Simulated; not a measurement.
# CdTe: response to strain

CdTe is deformed so: equal xy, yz and zx engineering shear strains of +1 %. What stress and forces result, by LAPW, PAW and all-electron datasets made for the crystal?

Program: an electronic-structure code. Level of theory: DFT PBEsol, scalar-relativistic. These are calculated values, not measurements.

### 1 Starting point

It takes space group P6_3mc (No. 186, hexagonal). Conventional cell: a = 4.633 Å, b = 4.633 Å, c = 7.602 Å, α = 90.00°, β = 90.00°, γ = 120.00°. Cd (site symmetry 3m) is surrounded by 4 Te at 2.84 to 2.85 Å. Te (site symmetry 3m) has 4 Cd at 2.84 to 2.85 Å as nearest neighbours.

Coordinates:

```
Cd Te
1.0
     4.63327    0.00000    0.00000
    -2.31663    4.01253    0.00000
     0.00000    0.00000    7.60243
Cd Te
2 2
Direct
  0.33333 0.66667 0.00036
  0.66667 0.33333 0.50036
  0.33333 0.66667 0.37464
  0.66667 0.33333 0.87464
```

Atoms are numbered in the order of the input: Cd1, Cd2, Te3, Te4.

### 2 The deformed structure

Space group P6_3mc before, P1 after.

### 3 Full-potential LAPW

input.yaml

```yaml
crystal:
  lattice:
    - [4.6332671542, 0.0231663358, 0.0231663358]
    - [-2.2965709418, 4.0009438902, 0.0084794674]
    - [0.0380121609, 0.0380121609, 7.60243218]
  atoms:
    - { symbol: Cd, position: [0.3333333333, 0.6666666667, 0.00036456] }
    - { symbol: Cd, position: [0.6666666667, 0.3333333333, 0.50036456] }
    - { symbol: Te, position: [0.3333333333, 0.6666666667, 0.37463544] }
    - { symbol: Te, position: [0.6666666667, 0.3333333333, 0.87463544] }
kpoints:
  mp_grid: { grid: [8, 8, 4] }
  band_path:
    path:
      - [0.0, 0.0, 0.0]
      - [0.0, -0.5, 0.0]
      - [0.0, 0.0, 0.5]
      - [0.0, 0.0, 0.0]
      - [-0.5, 0.0, 0.0]
      - [-0.5, 0.5, -0.5]
      - [0.0, 0.0, 0.0]
      - [-0.5, 0.0, -0.5]
      - [-0.5, 0.5, 0.0]
    npoints: 5
scf:
  occupations: { method: fermi_dirac, width: 0.01 }
hamiltonian:
  xc: pbesol
  pseudopotentials: { kind: all_electron, lapw: { basis_error: 0.0005 } }
output:
  forces: true
  stress: true
  eigenvalues: true
```

Command:

```bash
> dft run input.yaml --threads 1 --pin off --max-ram 6144MiB --backend cpu --events-out ev --progress --plain --runs-dir out
```

The log of the run, cut to the lines that bear on the results:

```text
LAPW: plane waves up to 8.383 Å⁻¹, error target 5.0e-4 eV per atom; small_component_spin mean_spin; Cd in spheres of 1.423 Å, 20 of its electrons in bands, Dirac shells []; Te in spheres of 1.403 Å, 24 of its electrons in bands, Dirac shells []
[...]
Pseudopotentials: kind: all_electron
Pseudopotential: Cd, LAPW, valence charge 20, Koelling and Harmon's equation, gaussian nucleus
Pseudopotential: Te, LAPW, valence charge 24, Koelling and Harmon's equation, gaussian nucleus
Functional definition: PBEsol
[...]
Crystal: 4 atoms, lattice volume = 141.327 Å³
Basis set: ecut = 267.7725926229823 eV, 1393 PW (Γ), exchange–correlation at level 2
Bands: 53, of which v1, the nominal top of the filled ones, is band 44 counted from 1 (43 counted from 0)
Symmetry: 1 space group operations
Space group: P1 (ITA 1), of the structure as read, at distance tolerance 5.2e-5 Å
k-points: 132 of 256 (time reversal used)
[...]
SCF iter   1: F=—  HF=-673944.005857 eV  |F-HF|=—  |Δ(HF+E_count)|=         —  Δρ=1.93e-2  dr2=1.09e0  ethr=1.24e-3  ⟨swp⟩=2.0  Hψ=44923  notcnv=0
[...]
the basis was enlarged: its passes take 170.3 KiB over the memory plan, 1 of 1 planned eigensolver slots
[...]
SCF iter   9: F=-673943.528569 eV  HF=-673943.528569 eV  |F-HF|=4.89e-9  |Δ(HF+E_count)|=   1.26e-6  Δρ=3.78e-6  dr2=4.23e-8  ethr=8.17e-10  ⟨swp⟩=3.0  Hψ=21528  notcnv=0
[...]
NSCF: frozen V_eff on 41 k-points
SCF converged after 9 iterations
Free energy (F): -673943.528569 eV
[...]
E sigma→0 (E₀):  -673943.528569 eV
Fermi energy:    8.435167 eV
[...]
--- Forces (eV/Å), atoms counted from 1 ---
  atom   1  Cd    -0.06426300    -0.02705481    -0.00437699
  atom   2  Cd     0.00859620    -0.02852389    -0.00581386
  atom   3  Te    -0.01986371     0.02853192     0.00622723
  atom   4  Te     0.07552133     0.02703740     0.00395248
[...]
--- Stress (GPa, compression-positive) ---
       -1.238347      -0.255541      -0.166271
       -0.255541      -1.240749      -0.166178
       -0.166271      -0.166178      -1.271978
  P = ⅓ Tr σ = -1.2504 GPa (-12.504 kbar)
--- Band table (eV; the first three rows and the last of 132) ---
[...]
```

Wall time 3.5 min (1 thread of Intel Xeon 6975P-C (Granite Rapids), shared host); peak memory 1.4 GiB.

In short: pressure -1.25 GPa; gap 0.57 eV, direct at Γ; largest force 0.080 eV/Å.

### 4 Frozen-core PAW

input.yaml: that of step 3 with these lines changed.

```diff
@@ -12,14 +12,2 @@
   mp_grid: { grid: [8, 8, 4] }
-  band_path:
-    path:
-      - [0.0, 0.0, 0.0]
-      - [0.0, -0.5, 0.0]
-      - [0.0, 0.0, 0.5]
-      - [0.0, 0.0, 0.0]
-      - [-0.5, 0.0, 0.0]
-      - [-0.5, 0.5, -0.5]
-      - [0.0, 0.0, 0.0]
-      - [-0.5, 0.0, -0.5]
-      - [-0.5, 0.5, 0.0]
-    npoints: 5
 scf:
@@ -28,3 +16,3 @@
   xc: pbesol
-  pseudopotentials: { kind: all_electron, lapw: { basis_error: 0.0005 } }
+  pseudopotentials: { kind: paw }
 output:
@@ -33 +21,2 @@
   eigenvalues: true
+  efg: { contact_densities: true }
```

Command:

```bash
> dft run input.yaml --threads 1 --pin off --max-ram 6144MiB --backend cpu --events-out ev --progress --plain --runs-dir out
```

The log of the run, cut to the lines that bear on the results:

```text
Cd, Te: output.efg is read without spin–orbit coupling, which moves field gradients at and beside such atoms by some per cent and up to a factor of two; PAW files take it under magnetization.noncollinear and magnetization.spin_orbit
[...]
Pseudopotentials: kind: paw
Pseudopotential: Cd, paw, valence charge 20, recommended cutoff 420 eV (normal)
Pseudopotential: Te, paw, valence charge 16, recommended cutoff 420 eV (normal)
[... 1 set-up line as earlier in the session ...]
[...]
Crystal: 4 atoms, lattice volume = 141.327 Å³
Basis set: ecut = 420 eV, 2769 PW (Γ), exchange–correlation on 64×64×108 points (8 copies of the dense FFT grid, shifted against one another)
Bands: 44, of which v1, the nominal top of the filled ones, is band 36 counted from 1 (35 counted from 0)
[... 2 set-up lines as earlier in the session ...]
[...]
--- Stress (GPa, compression-positive) ---
       -1.247351      -0.255691      -0.166381
       -0.255691      -1.249750      -0.166273
       -0.166381      -0.166273      -1.281372
  P = ⅓ Tr σ = -1.2595 GPa (-12.595 kbar)
--- PAW observables at the nuclei: V_zz in 10²¹ V/m², potentials from the cell's mean, atoms counted from 1 ---
  atom   1  Cd V_zz =    +0.687820   η = 0.9551   by run symmetry: allowed
            electrostatic potential = -7703.647680 V   contact ρ = 1034392.172017 e/Å³
  atom   2  Cd V_zz =    -0.486565   η = 0.2513   by run symmetry: allowed
            electrostatic potential = -7703.647977 V   contact ρ = 1034392.149366 e/Å³
  atom   3  Te V_zz =    +1.288694   η = 0.4396   by run symmetry: allowed
            electrostatic potential = -8645.702481 V   contact ρ = 1466639.225636 e/Å³
  atom   4  Te V_zz =    +0.993688   η = 0.4268   by run symmetry: allowed
            electrostatic potential = -8645.702264 V   contact ρ = 1466639.224730 e/Å³
--- Band table (eV; the first three rows and the last of 132) ---
[...]
```

It took 31 s on 1 thread of Intel Xeon 6975P-C (Granite Rapids), shared host; peak memory 0.82 GiB.

In short: pressure -1.26 GPa; gap on the k mesh 0.57 eV; largest force 0.080 eV/Å; Vzz Cd1 0.69 (η = 0.96), Cd2 -0.49 (η = 0.25), Te3 1.29 (η = 0.44), Te4 0.99 (η = 0.43) (10²¹ V/m²).

### 5 All-electron PAW on datasets made for the crystal

input.yaml: that of step 4 with these lines changed.

```diff
@@ -16,3 +16,3 @@
   xc: pbesol
-  pseudopotentials: { kind: paw }
+  pseudopotentials: { kind: all_electron, datasets: crystal }
 output:
```

Command:

```bash
> dft run input.yaml --threads 1 --pin off --max-ram 6144MiB --backend cpu --events-out ev --progress --plain --runs-dir out
```

The log of the run:

```text
hamiltonian.pseudopotentials.datasets: crystal makes datasets for this crystal and solves the spheres of its atoms anew in each pass: cutoff 240.0 eV, the density's 960.0 eV; for an error of 0.50 meV an atom under PBE, 2.0 meV for the cell; an energy difference from a run of another recipe may be off by several times the error for the cell, under r2SCAN by more, where some 0.1 meV an atom stays at smaller errors; Cd in spheres of 1.376 Å, 12 of its electrons in bands, 8 on its site; Te in spheres of 1.376 Å, 6 of its electrons in bands, 10 on its site; only band paths and densities of states list, in semicore columns, the levels of the semicore shells that are solved separately: 4s of Cd, 4p of Cd, 4d of Te
Cd, Te: output.efg is read without spin–orbit coupling, which moves field gradients at and beside such atoms by some per cent and up to a factor of two; PAW files take it under magnetization.noncollinear and magnetization.spin_orbit
Engine: dft
[... 1 set-up line as earlier in the session ...]
Pseudopotential: Cd, paw, valence charge 20, recommended cutoff 240 eV (normal), Koelling and Harmon's equation, gaussian nucleus
Pseudopotential: Te, paw, valence charge 16, recommended cutoff 240 eV (normal), Koelling and Harmon's equation, gaussian nucleus
[... 1 set-up line as earlier in the session ...]
  exchange = pbesol_x
  correlation = pbesol_c
Crystal: 4 atoms, lattice volume = 141.327 Å³
Basis set: ecut = 240 eV, 1183 PW (Γ), exchange–correlation on 48×48×80 points (8 copies of the dense FFT grid, shifted against one another)
Bands: 22, of which v1, the nominal top of the filled ones, is band 18 counted from 1 (17 counted from 0)
[... 2 set-up lines as earlier in the session ...]
k-points: 132 of 256 (time reversal used)
Non-local potential: Cd, projectors of the file, l = 0: 1, l = 1: 1, l = 2: 2
Non-local potential: Te, projectors of the file, l = 0: 1, l = 1: 1
PAW form: soft (Blöchl's): semilocal exchange-correlation on the pseudo side does not see the compensation charge
PAW one-centre angular grid: Cd, 590 points (default); XC on its mesh's 1869 points in the sphere
PAW one-centre angular grid: Te, 110 points (default); XC on its mesh's 1857 points in the sphere
Initial density: superposition of atomic densities (neutral atoms: chi_scale 0, normalization atom)
Initial wavefunctions: pseudopotential atomic-orbital guess
Functional: x = pbesol(κ = 0.804, μ = 0.12345679012345678), c = pbesol(β = 0.046)
iter 1 solved again at ethr=4.25e-3 eV; its pass at ethr=1.00e-1 eV (dr2=1.53e0 eV) is discarded
SCF iter   1: F=—  HF=-673944.004565 eV  |F-HF|=—  |Δ(HF+E_count)|=         —  Δρ=2.26e-2  dr2=1.45e0  ethr=4.25e-3  ⟨swp⟩=4.2  Hψ=15682  notcnv=0
preconditioner: auto → Resta (q_TF=auto, 2.172 Å⁻¹)  ε∞=5.0  [insulator: Δε(μ)=0.907 eV  Ē_g=9.347 eV  σ=0.010 eV  W_gap=1.00  n_scr=22 (ndim 8)  ℏωp=18.7 eV  f_vac=0.029  D(μ)=0.00/eV (n_scr^D=0)  ε∞_Penn≈5.0]
SCF iter   2: F=—  HF=-673943.600943 eV  |F-HF|=—  |Δ(HF+E_count)|=   4.04e-1  Δρ=1.12e-2  dr2=2.80e-1  ethr=4.02e-3  ⟨swp⟩=2.8  Hψ=6059  notcnv=0  defer=4
iter 3 solved again at ethr=5.87e-5 eV; its pass at ethr=7.78e-4 eV (dr2=2.11e-2 eV) is discarded
SCF iter   3: F=—  HF=-673943.529276 eV  |F-HF|=—  |Δ(HF+E_count)|=   7.17e-2  Δρ=3.56e-3  dr2=1.98e-2  ethr=5.87e-5  ⟨swp⟩=2.8  Hψ=13913  notcnv=0  defer=32
SCF iter   4: F=—  HF=-673943.524730 eV  |F-HF|=—  |Δ(HF+E_count)|=   4.55e-3  Δρ=1.54e-3  dr2=2.54e-3  ethr=5.50e-5  ⟨swp⟩=3.3  Hψ=7958  notcnv=0  defer=30
SCF iter   5: F=—  HF=-673943.528774 eV  |F-HF|=—  |Δ(HF+E_count)|=   4.04e-3  Δρ=5.95e-4  dr2=4.83e-4  ethr=7.06e-6  ⟨swp⟩=3.3  Hψ=6170  notcnv=0  defer=32
SCF iter   6: F=—  HF=-673943.528912 eV  |F-HF|=—  |Δ(HF+E_count)|=   1.37e-4  Δρ=2.61e-4  dr2=1.25e-4  ethr=1.34e-6  ⟨swp⟩=2.3  Hψ=6459  notcnv=0  defer=19
SCF iter   7: F=—  HF=-673943.528995 eV  |F-HF|=—  |Δ(HF+E_count)|=   8.32e-5  Δρ=5.54e-5  dr2=6.74e-6  ethr=3.46e-7  ⟨swp⟩=3.2  Hψ=7528  notcnv=0  defer=27
SCF iter   8: F=—  HF=-673943.529017 eV  |F-HF|=—  |Δ(HF+E_count)|=   2.21e-5  Δρ=1.80e-5  dr2=9.04e-7  ethr=1.87e-8  ⟨swp⟩=3.1  Hψ=6582  notcnv=0  defer=15
SCF iter   9: F=-673943.529019 eV  HF=-673943.529019 eV  |F-HF|=7.05e-8  |Δ(HF+E_count)|=   1.88e-6  Δρ=5.41e-6  dr2=5.64e-8  ethr=2.51e-9  ⟨swp⟩=3.3  Hψ=7469  notcnv=0  defer=9
SCF 1 converged in 9 iterations: F = -673943.529019 eV  dr2 = 5.64e-8
  Residual-converged pass: ⟨swp⟩=4.0  Hψ=7290  notcnv=0  max |occ|·‖R‖ = 6.7e-6 eV (tolerance 6.7e-6 eV)  dr2=5.71e-8  dr2_onsite=2.31e-8  max |Δocc| = 2.1e-17
SCF converged after 9 iterations
Free energy (F): -673943.529019 eV
Harris-Foulkes:  -673943.529019 eV  (|F-HF|=7.05e-8)
Internal energy: -673943.529019 eV  (E = F + TS)
E sigma→0 (E₀):  -673943.529019 eV
Past the cutoff: the bands carry plane waves up to 1.75 times it, of which those up to 1.5 times it add -0.000308 eV an atom, each by itself; the spheres take 0.000465 eV an atom off the energy for waves past 1.75 times it
By the cutoff:   a pressure is off by up to 0.007 GPa (1.2 times the spheres' own share and the shells' term, over an atom's volume, and 0.004 GPa: a bound that held against runs at twice the plane waves)
Past the cutoffs: a stress includes 0.0013 GPa for waves and charges beyond them, in addition to the slope of what the spheres take
In the spheres:  the bands' charges fall short by 3.4e-6 e at most (sound up to 1e-3), those of shells solved beside the bands by 3.6e-7 e (sound up to 5e-4)
Fermi energy:    8.435138 eV
--- Per-component energies (eV) ---
  The terms above E_closure are by the made datasets' own strengths, without shells solved beside the bands.
--- Forces (eV/Å), atoms counted from 1 ---
  atom   1  Cd    -0.06429059    -0.02706141    -0.00435987
  atom   2  Cd     0.00860914    -0.02852940    -0.00579964
  atom   3  Te    -0.01987569     0.02854700     0.00620457
  atom   4  Te     0.07556164     0.02704697     0.00393088
  max |Σ_I F_I| component: 2.41e-5 eV/Å
--- Stress (GPa, compression-positive) ---
       -1.238507      -0.255625      -0.166290
       -0.255625      -1.240934      -0.166199
       -0.166290      -0.166199      -1.272188
  P = ⅓ Tr σ = -1.2505 GPa (-12.505 kbar)
  It holds what live shells' own plane waves past their cutoff add
--- PAW observables at the nuclei: V_zz in 10²¹ V/m², potentials from the cell's mean, atoms counted from 1 ---
  atom   1  Cd V_zz =    +0.701308   η = 0.9589   by run symmetry: allowed
            electrostatic potential = -7701.681235 V   contact ρ = 1034362.421854 e/Å³
  atom   2  Cd V_zz =    -0.496148   η = 0.2483   by run symmetry: allowed
            electrostatic potential = -7701.681792 V   contact ρ = 1034362.400791 e/Å³
  atom   3  Te V_zz =    +1.277919   η = 0.4395   by run symmetry: allowed
            electrostatic potential = -8643.738072 V   contact ρ = 1466465.097321 e/Å³
  atom   4  Te V_zz =    +0.988100   η = 0.4330   by run symmetry: allowed
            electrostatic potential = -8643.737808 V   contact ρ = 1466465.096546 e/Å³
--- Band table (eV; the first three rows and the last of 132) ---
  k-point 0: bands = ["-2.8938", "-2.5204", "-0.0101", "-0.0067", "-0.0016", "0.0377", "0.0409", "0.2099", "0.2109", "0.2399", "0.2400", "0.5413", "3.8565", "7.3714", "7.3983", "8.0566", "8.1247", "8.1488", "8.7206", "9.6749"]
  k-point 1: bands = ["-2.8378", "-2.5727", "-0.0016", "0.0031", "0.0270", "0.0314", "0.0347", "0.2153", "0.2160", "0.2366", "0.2367", "0.3963", "4.3194", "6.8468", "7.4691", "7.4964", "7.9958", "8.0251", "9.7139", "9.7941"]
  k-point 2: bands = ["-2.7040", "-2.7031", "0.0097", "0.0130", "0.0180", "0.0198", "0.1649", "0.1656", "0.2265", "0.2266", "0.2278", "0.2281", "5.4378", "5.4384", "7.7050", "7.7221", "7.7457", "7.7629", "10.0350", "10.0364"]
  k-point 131: bands = ["-2.4558", "-2.4538", "0.0683", "0.0695", "0.0923", "0.0943", "0.1910", "0.1916", "0.2395", "0.2404", "0.5961", "0.5999", "3.9298", "3.9406", "6.7660", "6.7820", "6.8016", "6.8069", "10.2815", "10.2932"]
```

It took 38 s on 1 thread of Intel Xeon 6975P-C (Granite Rapids), shared host; peak memory 1.5 GiB.

In short: pressure -1.25 GPa; gap on the k mesh 0.57 eV; largest force 0.080 eV/Å; Vzz Cd1 0.70 (η = 0.96), Cd2 -0.50 (η = 0.25), Te3 1.28 (η = 0.44), Te4 0.99 (η = 0.43) (10²¹ V/m²).

### 6 Side by side

Stress (GPa, compression positive):

| method | xx | yy | zz | yz | xz | xy |
| --- | --- | --- | --- | --- | --- | --- |
| LAPW | -1.24 | -1.24 | -1.27 | -0.17 | -0.17 | -0.26 |
| PAW | -1.25 | -1.25 | -1.28 | -0.17 | -0.17 | -0.26 |
| crystal datasets | -1.24 | -1.24 | -1.27 | -0.17 | -0.17 | -0.26 |

Forces (eV/Å):

| atom | LAPW x | LAPW y | LAPW z | PAW x | PAW y | PAW z | crystal datasets x | crystal datasets y | crystal datasets z |
| --- | --- | --- | --- | --- | --- | --- | --- | --- | --- |
| Cd1 | -0.064 | -0.027 | -0.004 | -0.064 | -0.027 | -0.004 | -0.064 | -0.027 | -0.004 |
| Cd2 | 0.009 | -0.029 | -0.006 | 0.009 | -0.028 | -0.006 | 0.009 | -0.029 | -0.006 |
| Te3 | -0.020 | 0.029 | 0.006 | -0.020 | 0.029 | 0.006 | -0.020 | 0.029 | 0.006 |
| Te4 | 0.076 | 0.027 | 0.004 | 0.075 | 0.027 | 0.004 | 0.076 | 0.027 | 0.004 |

| method | pressure (GPa) | gap on the k mesh (eV) | largest force (eV/Å) | Vzz Cd1 (10²¹ V/m²) | Vzz Cd2 (10²¹ V/m²) | Vzz Te3 (10²¹ V/m²) | SCF cycles, all passes |
| --- | --- | --- | --- | --- | --- | --- | --- |
| LAPW | -1.25 | 0.57 | 0.080 | – | – | – | 9 |
| PAW | -1.26 | 0.57 | 0.080 | 0.69 | -0.49 | 1.29 | 7 |
| crystal datasets | -1.25 | 0.57 | 0.080 | 0.70 | -0.50 | 1.28 | 9 |

### 7 Summary of results

| quantity | value |
| --- | --- |
| pressure | LAPW -1.25, PAW -1.26, crystal datasets -1.25 GPa |
| largest shear or deviatoric stress (LAPW) | 0.26 GPa |

The largest part of the stress beyond the pressure is 0.26 GPa in size, in the xy component; the atoms are carried along and not relaxed. No run of the undeformed cell stands beside it, so the pressure holds what the given cell had before the change. PAW: stress within 0.01 GPa of LAPW, forces within 1 meV/Å. Crystal datasets: stress within 0.01 GPa of LAPW, forces within 1 meV/Å. Spin-orbit coupling is left out, though the cell holds Te; in elements this heavy it can shift bands and gaps by tenths of an eV.

These are semilocal Kohn-Sham gaps, which aren't the measured quantity. Such gaps usually fall short of the measured ones; spin-orbit coupling, left out here, narrows gaps with Te, so the two errors partly cancel.
